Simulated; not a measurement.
# YN (Fm-3m): reference runs

How does YN come out in PBE? The cell is run as given and disturbed.

All numbers are computed with an electronic-structure code; they aren't measurements. Logs are shortened: lines on timing, memory, paths and dates and some standing lists are left out, and cuts for length are marked.

**1. The crystal as given**

It takes space group Fm-3m (No. 225, cubic). The conventional cell has a = 4.877 Å, b = 4.877 Å, c = 4.877 Å, α = 90.00°, β = 90.00°, γ = 90.00°. Y (site symmetry m-3m) has 6 N at 2.44 Å as nearest neighbours. Around N (site symmetry m-3m) lie 6 Y at 2.44 Å.

**2. Single point, PBE**

input.yaml reads:

```yaml
crystal:
  lattice:
    - [0.0, 2.4385, 2.4385]
    - [2.4385, 0.0, 2.4385]
    - [2.4385, 2.4385, 0.0]
  atoms:
    - { symbol: "Y", position: [0.0, 0.0, 0.0] }
    - { symbol: "N", position: [0.5, 0.5, 0.5] }
kpoints:
  mp_grid: { grid: [9, 9, 9] }
scf:
  occupations: { method: fermi_dirac, width: 0.05 }
hamiltonian:
  xc: pbe
  pseudopotentials: { kind: all_electron, lapw: { basis_error: 0.001 } }
output:
  forces: true
  stress: true
  eigenvalues: true
  populations: true
```

Potentials or basis: all-electron LAPW, scalar-relativistic.

Command:

```console
$ dft run input.yaml --threads 1 --pin off --max-ram 2560MiB --backend cpu --events-out ev --progress --plain --runs-dir out
```

The program printed:

```text
Warning: RAYON_NUM_THREADS=1 ignored (pool sized by the plan → 1); use --threads N
Y: projections on atomic orbitals take those of the free atom 1s2 2s2 2p6 3s2 3p6 3d10 4s2 4p6 4d1 5s2, of charge +0.00 (hamiltonian.pseudopotentials.projection_atoms)
N: projections on atomic orbitals take those of the free atom 1s2 2s2 2p3, of charge +0.00 (hamiltonian.pseudopotentials.projection_atoms)
LAPW: plane waves up to 8.028 Å⁻¹, error target 1.0e-3 eV per atom; small_component_spin mean_spin; N in spheres of 1.129 Å, 7 of its electrons in bands, Dirac shells []; Y in spheres of 1.309 Å, 29 of its electrons in bands, Dirac shells [] (how accurate: hamiltonian.pseudopotentials.lapw.basis_error, Limitations)
Engine: dft, x86_64-unknown-linux-gnu
Pseudopotentials: kind: all_electron
Pseudopotential: Y, LAPW, valence charge 29, lapw/all_electron/scalar/gaussian/Y, Koelling and Harmon's equation, gaussian nucleus
Pseudopotential: N, LAPW, valence charge 7, lapw/all_electron/scalar/gaussian/N, Koelling and Harmon's equation, gaussian nucleus
Functional definition: PBE
  parameter kappa = 0.804
  parameter beta = 0.06672455060314922
  exchange = pbe_x(kappa = kappa, mu = beta*pi^2/3)
  correlation = pbe_c(beta = beta)
Crystal: 2 atoms, lattice volume = 29.000 Å³
Basis set: ecut = 245.5211171720423 eV, 259 PW (Γ), exchange–correlation at level 2
Bands: 22, of which v1, the nominal top of the filled ones, is band 18 counted from 1 (17 counted from 0)
Symmetry: 48 space group operations
Space group: Fm-3m (ITA 225), of the structure as read, at distance tolerance 3.1e-5 Å
k-points: 35 of 729
Non-local potential: Y, projectors of the file, none
Non-local potential: N, projectors of the file, none
Initial density: superposition of atomic densities (chi_scale 0.1, normalization cell, long waves kept (reshape's long-wave potential 0.00 eV rms))
Initial wavefunctions: plane waves of lowest kinetic energy (no species holds an atomic orbital)
Functional: x = pbe(κ = 0.804, μ = 0.2195149727645171), c = pbe(β = 0.06672455060314922)
iter 1 solved again at ethr=1.44e-2 eV; its pass at ethr=1.00e-1 eV (dr2=5.20e0 eV) is discarded
SCF iter   1: F=—  HF=-93615.240966 eV  |F-HF|=—  |Δ(HF+E_count)|=         —  Δρ=1.10e-1  dr2=5.19e0  ethr=1.44e-2  ⟨swp⟩=2.0  Hψ=5122  notcnv=0
preconditioner: auto → none  [insulator: Δε(μ)=3.069 eV  Ē_g=17.758 eV  σ=0.050 eV  W_gap=1.00  n_scr=14 (ndim 8)  ℏωp=25.8 eV  f_vac=0.000  D(μ)=0.00/eV (n_scr^D=0)  ε∞_Penn≈3.1]
SCF iter   2: F=—  HF=-93614.896569 eV  |F-HF|=—  |Δ(HF+E_count)|=   3.44e-1  Δρ=8.68e-2  dr2=3.05e0  ethr=1.44e-2  ⟨swp⟩=3.0  Hψ=2292  notcnv=0
iter 3 solved again at ethr=5.57e-4 eV; its pass at ethr=8.48e-3 eV (dr2=2.01e-1 eV) is discarded
SCF iter   3: F=—  HF=-93612.883668 eV  |F-HF|=—  |Δ(HF+E_count)|=    2.01e0  Δρ=2.16e-2  dr2=2.01e-1  ethr=5.57e-4  ⟨swp⟩=2.0  Hψ=3852  notcnv=0
SCF iter   4: F=—  HF=-93613.075301 eV  |F-HF|=—  |Δ(HF+E_count)|=         —  Δρ=3.90e-2  dr2=6.88e-1  ethr=5.57e-4  ⟨swp⟩=3.0  Hψ=2590  notcnv=0
the basis was enlarged: its passes take 132.7 KiB over the memory plan, 1 of 1 planned eigensolver slots
SCF iter   5: F=—  HF=-93612.872350 eV  |F-HF|=—  |Δ(HF+E_count)|=   2.03e-1  Δρ=1.12e-2  dr2=5.64e-2  ethr=5.57e-4  ⟨swp⟩=2.0  Hψ=2308  notcnv=0
SCF iter   6: F=—  HF=-93612.855497 eV  |F-HF|=—  |Δ(HF+E_count)|=   1.69e-2  Δρ=6.72e-4  dr2=2.05e-4  ethr=1.57e-4  ⟨swp⟩=2.0  Hψ=2402  notcnv=0
SCF iter   7: F=—  HF=-93612.855380 eV  |F-HF|=—  |Δ(HF+E_count)|=   1.17e-4  Δρ=1.45e-4  dr2=9.40e-6  ethr=5.71e-7  ⟨swp⟩=2.0  Hψ=2341  notcnv=0
SCF iter   8: F=—  HF=-93612.855369 eV  |F-HF|=—  |Δ(HF+E_count)|=   1.14e-5  Δρ=1.98e-5  dr2=1.75e-7  ethr=2.61e-8  ⟨swp⟩=2.0  Hψ=2342  notcnv=0
SCF iter   9: F=-93612.855368 eV  HF=-93612.855368 eV  |F-HF|=4.22e-10  |Δ(HF+E_count)|=   4.87e-8  Δρ=6.80e-7  dr2=1.49e-10  ethr=4.85e-10  ⟨swp⟩=2.3  Hψ=2359  notcnv=0
SCF 1 converged in 9 iterations: F = -93612.855368 eV  dr2 = 1.49e-10
SCF converged after 9 iterations
Free energy (F): -93612.855368 eV
Harris-Foulkes:  -93612.855368 eV  (|F-HF|=4.22e-10)
Internal energy: -93612.855011 eV  (E = F + TS)
E sigma→0 (E₀):  -93612.855190 eV
Entropy (-TS):   -0.000357 eV (-0.179 meV/atom)
Fermi energy:    13.866496 eV
--- Per-component energies (eV) ---
  E_band       = -4326.395226
  E_kinetic    = 96490.932006
  E_xc         = -3174.480488
  E_electrostatic = -186929.306529  (all electrons and nuclei)
  E_smearing   = -0.000357  (= −TS)
  E_closure    = 0.000000  (closes the sum)
  E_atoms      = -93596.474414  (free atoms, spherical and without spin; not in F)
  Σ components = -93612.855368   (vs F -93612.855368, Δ=0.00e0)
  Basis errors (estimates in eV, not in F): energy 3.4e-4 per atom: plane waves 3.1e-4 (1.7e-4 summed), levels above the bands 2.9e-46, relativity 3.0e-8, radial functions 3.0e-5, core shells 1.5e-13; eigenvalues (radial functions only) 2.8e-6; not estimated: angular momenta, meshes, grids; target (lapw.basis_error) 1.0e-3; muffin-tin radii N 1.129 Å, Y 1.309 Å
--- Forces (eV/Å), atoms counted from 1 ---
  atom   1  Y     -0.00000000     0.00000000     0.00000000
  atom   2  N      0.00000000    -0.00000000    -0.00000000
  max |Σ_I F_I| component: 1.05e-30 eV/Å
--- Stress (GPa, compression-positive) ---
        2.978955       0.000000       0.000000
        0.000000       2.978955       0.000000
        0.000000       0.000000       2.978955
  P = ⅓ Tr σ = 2.9790 GPa (29.790 kbar)
--- Band table (eV; the first three rows and the last of 35) ---
  k-point 0: bands = ["-360.9775", "-347.4413", "-265.1495", "-265.1495", "-265.1495", "-129.7643", "-129.7643", "-129.7643", "-129.7560", "-129.7560", "-26.9993", "-6.6473", "-6.6473", "-6.6473", "0.8599", "13.7651", "13.7651", "13.7651", "16.9198", "16.9198", "16.9198", "18.0089"]
  k-point 1: bands = ["-360.9775", "-347.4413", "-265.1495", "-265.1495", "-265.1495", "-129.7643", "-129.7643", "-129.7643", "-129.7560", "-129.7560", "-26.9850", "-6.8030", "-6.6575", "-6.6575", "1.0746", "13.0199", "13.3528", "13.3528", "17.0133", "17.2225", "17.2225", "18.7027"]
  k-point 2: bands = ["-360.9775", "-347.4413", "-265.1495", "-265.1495", "-265.1495", "-129.7643", "-129.7643", "-129.7643", "-129.7560", "-129.7560", "-26.9486", "-7.1686", "-6.6830", "-6.6830", "1.6014", "11.6640", "12.5711", "12.5711", "17.3159", "18.0153", "18.0153", "20.0678"]
  k-point 34: bands = ["-360.9775", "-347.4413", "-265.1495", "-265.1495", "-265.1495", "-129.7643", "-129.7643", "-129.7643", "-129.7560", "-129.7560", "-26.8384", "-7.3496", "-7.1968", "-7.0121", "1.8017", "11.5028", "12.1637", "12.2664", "17.2728", "18.4358", "21.1822", "21.5921"]
--- Löwdin populations: 2 sites ---
  site symbol       q [e]
     0      Y     38.1939
     1      N      7.7615
  spilling = 0.000969 (of n_electrons = 46.000000)
```

It took 9 s on 1 thread of Intel Xeon Platinum 8259CL at 2.50GHz (Skylake/Cascade Lake), shared host; peak memory 0.35 GiB.

What came out:

```yaml
Free_energy: -93612.8554 eV
Pressure: 3.0 GPa
Band_gap_on_the_k_mesh: 0.24 eV, indirect (least direct gap 0.64 eV)
Loewdin_charges: Y +0.81; N -0.76 e
```

Caveat: an odd mesh through Γ misses points on the zone boundary, where band edges often lie.

**3. Single point, PBE (atoms moved at random, drawn with an rms of 0.05 Å)**

Edit input.yaml of step 2 so:

```diff
@@ -6,4 +6,4 @@
   atoms:
-    - { symbol: "Y", position: [0.0, 0.0, 0.0] }
-    - { symbol: "N", position: [0.5, 0.5, 0.5] }
+    - { symbol: "Y", position: [0.011927, -0.017781, 0.017732] }
+    - { symbol: "N", position: [0.490274, 0.505099, 0.508267] }
 kpoints:
```

Potentials or basis: all-electron LAPW, scalar-relativistic.

Command:

```console
$ dft run input.yaml --threads 1 --pin off --max-ram 2560MiB --backend cpu --events-out ev --progress --plain --runs-dir out
```

The program printed:

```text
Warning: RAYON_NUM_THREADS=1 ignored (pool sized by the plan → 1); use --threads N
Y: projections on atomic orbitals take those of the free atom 1s2 2s2 2p6 3s2 3p6 3d10 4s2 4p6 4d1 5s2, of charge +0.00 (hamiltonian.pseudopotentials.projection_atoms)
N: projections on atomic orbitals take those of the free atom 1s2 2s2 2p3, of charge +0.00 (hamiltonian.pseudopotentials.projection_atoms)
LAPW: plane waves up to 8.261 Å⁻¹, error target 1.0e-3 eV per atom; small_component_spin mean_spin; N in spheres of 1.098 Å, 7 of its electrons in bands, Dirac shells []; Y in spheres of 1.265 Å, 29 of its electrons in bands, Dirac shells [] (how accurate: hamiltonian.pseudopotentials.lapw.basis_error, Limitations)
[... 5 set-up lines as earlier in the session ...]
[... 52 lines left out ...]
       -0.003586       0.007201       2.694738
  P = ⅓ Tr σ = 3.1923 GPa (31.923 kbar)
--- Band table (eV; the first three rows and the last of 365) ---
  k-point 0: bands = ["-360.9821", "-347.4334", "-265.1420", "-265.1419", "-265.1409", "-129.7568", "-129.7561", "-129.7559", "-129.7485", "-129.7476", "-26.9936", "-6.6455", "-6.6432", "-6.6427", "0.8591", "13.7020", "13.7067", "13.7185", "16.9211", "16.9866", "16.9905", "17.9959"]
  k-point 1: bands = ["-360.9821", "-347.4334", "-265.1420", "-265.1419", "-265.1409", "-129.7568", "-129.7561", "-129.7559", "-129.7485", "-129.7476", "-26.9793", "-6.8003", "-6.6546", "-6.6533", "1.0739", "12.9307", "13.3168", "13.3830", "16.9766", "17.2439", "17.2779", "18.6857"]
  k-point 2: bands = ["-360.9821", "-347.4334", "-265.1420", "-265.1419", "-265.1409", "-129.7568", "-129.7561", "-129.7559", "-129.7485", "-129.7476", "-26.9428", "-7.1671", "-6.6802", "-6.6791", "1.6002", "11.6236", "12.5572", "12.5990", "17.2768", "18.0090", "18.0269", "20.0512"]
  k-point 364: bands = ["-360.9821", "-347.4334", "-265.1420", "-265.1419", "-265.1409", "-129.7568", "-129.7561", "-129.7559", "-129.7485", "-129.7476", "-26.8638", "-7.7441", "-6.8192", "-6.7472", "2.4832", "9.9487", "11.5697", "11.6744", "19.0725", "19.3771", "20.1066", "21.6831"]
--- Löwdin populations: 2 sites ---
  site symbol       q [e]
     0      Y     38.1970
     1      N      7.7587
  spilling = 0.000963 (of n_electrons = 46.000000)
```

It took 1.8 min on 1 thread of Intel Xeon Platinum 8259CL at 2.50GHz (Skylake/Cascade Lake), shared host; peak memory 0.72 GiB.

What came out:

```yaml
Free_energy: -93612.8496 eV
Pressure: 3.2 GPa
Largest_force: 0.163 eV/Å
Band_gap_on_the_k_mesh: 0.34 eV, indirect (least direct gap 0.70 eV)
Loewdin_charges: Y +0.80; N -0.76 e
```

Forces in eV/Å, atoms in the order of the input:
```
Y    0.053 -0.154  0.005
N   -0.053  0.154 -0.005
```

Stress tensor (GPa, compression positive):
```
2.94 0.08 0.00
0.08 3.95 0.01
0.00 0.01 2.69
```

Levels at points of the mesh, in eV from the valence-band top:
```
           k point  band 14  band 15  band 16  band 17  band 18  band 19  band 20  band 21  band 22
(0.00, 0.00, 0.00)   -20.36   -12.86    -0.02    -0.01     0.00     3.20     3.27     3.27     4.28
```

Caveat: an odd mesh through Γ misses points on the zone boundary, where band edges often lie.
